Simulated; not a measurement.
## SrCl2: the effect of functional

The system is SrCl2.

```
Sr Cl
1.0
     0.00000    3.48835    3.48835
     3.48835    0.00000    3.48835
     3.48835    3.48835    0.00000
Sr Cl
1 2
Direct
  0.00000 0.00000 0.00000
  0.75000 0.75000 0.75000
  0.25000 0.25000 0.25000
```

Alike in all runs:

```yaml
Program: an electronic-structure code
Task: band structure
Potentials_or_basis: all-electron LAPW, scalar-relativistic
Basis_error_allowed: 0.002 eV/atom
k_mesh: 7 × 7 × 7
Occupations: fermi-dirac, width 0.05 eV
Spin: no spin polarisation
```

```tsv
functional	cutoff	gap on the mesh (eV)	pressure (GPa)
LDA	143 eV (chosen from the basis error)	4.92	-2.8
PBEsol	143 eV (chosen from the basis error)	?	?
r2SCAN	144 eV (chosen from the basis error)	6.00	0.3
```

What does the run with functional PBEsol give?

gap on the mesh 5.18 eV; pressure -1.1 GPa.

A k mesh can miss the band edges.

Runs at the PBE level aren't shown here.

Timing: 3 timed runs behind this (inputs of 3 atoms) needed 4.7 to 5.9 s of wall time each, on 2 threads of Arm Neoverse V2. The hosts were shared, and the program was a development build.
